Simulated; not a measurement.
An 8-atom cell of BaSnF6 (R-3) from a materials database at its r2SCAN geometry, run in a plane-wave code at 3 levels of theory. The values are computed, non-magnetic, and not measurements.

The PBE+SOC input:
```yaml
crystal:
  lattice:
    - [3.7034664369, 2.1381973443, 2.4610915704]
    - [-3.7034664369, 2.1381973443, 2.4610915704]
    - [0.0, -4.2763946885, 2.4610915705]
  atoms:
    - { symbol: Ba, position: [0.0, 0.0, 0.0] }
    - { symbol: Sn, position: [0.5, 0.5, 0.5] }
    - { symbol: F, position: [0.2673762023, 0.1667063695, 0.5689501626] }
    - { symbol: F, position: [0.5689501626, 0.2673762023, 0.1667063695] }
    - { symbol: F, position: [0.8332936305, 0.4310498374, 0.7326237977] }
    - { symbol: F, position: [0.4310498374, 0.7326237977, 0.8332936305] }
    - { symbol: F, position: [0.7326237977, 0.8332936305, 0.4310498374] }
    - { symbol: F, position: [0.1667063695, 0.5689501626, 0.2673762023] }
kpoints:
  mp_grid: { grid: [6, 6, 6] }
  band_path:
    path:
      - [0.0, 0.0, 0.0]
      - [0.5, 0.0, 0.0]
      - [0.5, -0.5, 0.5]
      - [0.3874715753, -0.6125284247, 0.3874715753]
      - [0.5, -0.5, 0.0]
      - [-0.041667, 0.0, 0.041667]
    npoints: 1
hamiltonian:
  xc: pbe
scf:
  occupations: { method: fixed }
  n_extra_bands: 12
magnetization:
  noncollinear: true
  spin_orbit: true
output:
  forces: true
  stress: true
  eigenvalues: true
```

Main results, then, where recorded, the levels near the gap in eV from the Fermi energy (columns number the bands from 0), one row a point of the path (Γ, L, T, P₀, F, Γ–F (0.08)):
```
Crystal: 8 atoms, lattice volume = 116.932 Å³
Symmetry: 6 space group operations + 6 with time reversal
Magnetic group: BNS 148.18 (UNI 1248)
```
```
Basis set: ecut = 420 eV, 2271 PW (Γ)
k-points: 40 of 216
SCF 1 converged in 8 iterations: F = -16838.659069 eV  dr2 = 6.34e-8
Free energy (F): -16838.659069 eV
Fermi energy:    3.354728 eV
--- Forces (eV/Å), atoms counted from 1 ---
  atom   1  Ba      0.00000      0.00000      0.00000
  atom   2  Sn      0.00000      0.00000      0.00000
  atom   3  F       0.06605    -0.30650    -0.24576
  atom   4  F       0.23241      0.21045    -0.24576
  atom   5  F       0.29846    -0.09605      0.24576
  atom   6  F     -0.23241    -0.21045      0.24576
  atom   7  F     -0.06605      0.30650      0.24576
  atom   8  F     -0.29846      0.09605    -0.24576
--- Stress (GPa, compression-positive) ---
        4.476149       0.000000       0.000000
        0.000000       4.476149       0.000000
        0.000000       0.000000       4.796164
  P = ⅓ Tr σ = 4.5828 GPa (45.828 kbar)
```
```tsv
band_56	band_57	band_58	band_59	band_60	band_61	band_62	band_63	band_64	band_65	band_66	band_67	band_68	band_69	band_70	band_71
-0.642	-0.642	-0.602	-0.602	-0.141	-0.141	-0.093	-0.093	0.000	0.000	5.548	5.548	9.906	9.906	9.961	9.961
-0.519	-0.519	-0.437	-0.437	-0.229	-0.229	-0.173	-0.173	-0.014	-0.014	6.678	6.678	9.005	9.005	9.461	9.461
-0.737	-0.737	-0.493	-0.493	-0.185	-0.185	-0.115	-0.115	-0.073	-0.073	6.949	6.949	9.033	9.033	9.161	9.161
-0.608	-0.608	-0.553	-0.553	-0.121	-0.121	-0.110	-0.110	-0.071	-0.071	6.914	6.914	9.304	9.304	9.355	9.355
-0.558	-0.558	-0.500	-0.500	-0.279	-0.279	-0.213	-0.213	-0.074	-0.074	6.641	6.641	9.231	9.231	9.758	9.758
-0.638	-0.638	-0.585	-0.585	-0.155	-0.155	-0.104	-0.104	0.000	0.000	5.578	5.578	9.901	9.901	9.957	9.957
```

PBE+SOC gives an indirect gap of 5.548 eV, from Γ–F (0.08 of the way from Γ) to Γ; the least direct gap is 5.548 eV at Γ. Least and direct gap differ so little that the kind isn't settled.

**Question.** Another run on the same cell gave
```
Basis set: ecut = 500 eV, 2979 PW (Γ)
k-points: 40 of 216
SCF 1 converged in 7 iterations: F = -16871.194632 eV  dr2 = 1.31e-8
Free energy (F): -16871.194632 eV
Fermi energy:    2.740409 eV
--- Forces (eV/Å), atoms counted from 1 ---
  atom   1  Ba      0.00000      0.00000      0.00000
  atom   2  Sn      0.00000      0.00000      0.00000
  atom   3  F     -0.00002      0.00024      0.00087
  atom   4  F     -0.00019    -0.00014      0.00087
  atom   5  F     -0.00021      0.00010    -0.00087
  atom   6  F       0.00019      0.00014    -0.00087
  atom   7  F       0.00002    -0.00024    -0.00087
  atom   8  F       0.00021    -0.00010      0.00087
--- Stress (GPa, compression-positive) ---
       -0.000370       0.000000       0.000000
        0.000000      -0.000370       0.000000
        0.000000       0.000000      -0.002221
  P = ⅓ Tr σ = -0.0010 GPa (-0.010 kbar)
```
```tsv
band_28	band_29	band_30	band_31	band_32	band_33	band_34	band_35
-0.634	-0.591	-0.113	-0.113	0.000	6.381	10.723	10.723
-0.523	-0.430	-0.228	-0.171	-0.013	7.527	9.843	10.360
-0.744	-0.499	-0.189	-0.087	-0.087	7.840	9.933	9.933
-0.582	-0.560	-0.119	-0.086	-0.086	7.793	10.095	10.095
-0.554	-0.468	-0.284	-0.209	-0.076	7.498	9.992	10.558
-0.623	-0.575	-0.135	-0.116	0.000	6.410	10.715	10.719
```
Which level of theory gave it?

**Answer.** It is r2SCAN, on 6×6×6; the blocks that differ from the first input, but for the band path:
```yaml
hamiltonian:
  xc: r2scan
scf:
  occupations: { method: fixed }
  n_extra_bands: 6
```
(magnetization left out)
The r2SCAN gap is indirect, 6.380 eV (Γ–F (0.08 of the way from Γ) to Γ), below the direct gap of 6.381 eV at Γ. Least and direct gap differ so little that the kind isn't settled. The mean stress is close to zero (0.00 GPa).

**Question.** In the first input these blocks are replaced (the band path and keys that only write files left aside):
```yaml
kpoints:
  mp_grid: { grid: [4, 4, 4] }
hamiltonian:
  xc: pbe0
scf:
  occupations: { method: fixed }
  n_extra_bands: 6
```
(magnetization left out)
What comes out?

**Answer.**
```
Basis set: ecut = 420 eV, 2271 PW (Γ)
k-points: 14 of 64
SCF 1 stopped early in 2 iterations: F = -16831.763842 eV  dr2 = 7.78e-5
SCF 2 stopped early in 6 iterations: F = -16838.751074 eV  dr2 = 1.71e-6
hybrid outer 1: dexx = +3.403e-2 eV, tail = 1.20e-4 eV
SCF 3 converged in 6 iterations: F = -16838.751057 eV  dr2 = 5.84e-10
hybrid outer 2: dexx = +2.086e-6 eV, tail = 5.49e-8 eV, Δε = 4.34e-3 eV, ΔF = 1.33e-2 eV/Å
SCF 4 converged in 2 iterations: F = -16838.751057 eV  dr2 = 3.36e-10
hybrid outer 3: dexx = +1.755e-9 eV, tail = 7.99e-10 eV, Δε = 6.73e-5 eV, ΔF = 1.78e-5 eV/Å
Free energy (F): -16838.751057 eV
Fermi energy:    1.205818 eV
--- Forces (eV/Å), atoms counted from 1 ---
  atom   1  Ba      0.00000      0.00000      0.00000
  atom   2  Sn      0.00000      0.00000      0.00000
  atom   3  F     -0.04545      0.11849      0.08950
  atom   4  F     -0.07989    -0.09860      0.08950
  atom   5  F     -0.12534      0.01989    -0.08950
  atom   6  F       0.07989      0.09860    -0.08950
  atom   7  F       0.04545    -0.11849    -0.08950
  atom   8  F       0.12534    -0.01989      0.08950
--- Stress (GPa, compression-positive) ---
        0.525031       0.000000       0.000000
        0.000000       0.525031       0.000000
        0.000000       0.000000       0.511558
  P = ⅓ Tr σ = 0.5205 GPa (5.205 kbar)
```
```tsv
band_28	band_29	band_30	band_31	band_32	band_33	band_34	band_35
-0.593	-0.531	-0.076	-0.076	-0.010	8.611	13.044	13.044
-0.427	-0.366	-0.218	-0.155	0.000	9.863	12.075	12.574
-0.671	-0.529	-0.207	-0.058	-0.058	10.197	12.134	12.228
-0.478	-0.478	-0.131	-0.058	-0.058	10.145	12.396	12.396
-0.534	-0.370	-0.295	-0.188	-0.072	9.815	12.276	12.857
-0.573	-0.524	-0.099	-0.080	-0.009	8.642	13.036	13.041
```
The PBE0 gap is indirect, 8.61 eV (L to Γ), below the direct gap of 8.62 eV at Γ. Least and direct gap differ so little that the kind isn't settled. With the atoms held, the mean pressure is +0.5 GPa (compression positive). (The program warns that its thresholds are loose for a hybrid's stress.)

The hybrids run on coarser meshes, which limits their stresses and small splittings of levels.

Totals of different functionals, or with and without spin-orbit coupling, can't be compared.

Only the levels marked +SOC include spin-orbit coupling.

Time and hardware: 6 timed runs behind this (inputs of 8 atoms) took 4.6 to 79 s of wall time each (median 32 s), on 4 threads of Arm Neoverse V2. Among them: PBE band structure, 4.6 s; r2SCAN single point, 7.1 s; PBE relaxation, 32 s; r2SCAN relaxation, 76 s; PBE0 single point, 79 s. Launch command: `dft run input.yaml --threads 4 --pin off --max-ram 5529MiB --backend cpu --events-out ev --progress --plain --runs-dir out`. This isn't a like-for-like benchmark. The hosts were shared, and the program was a development build.
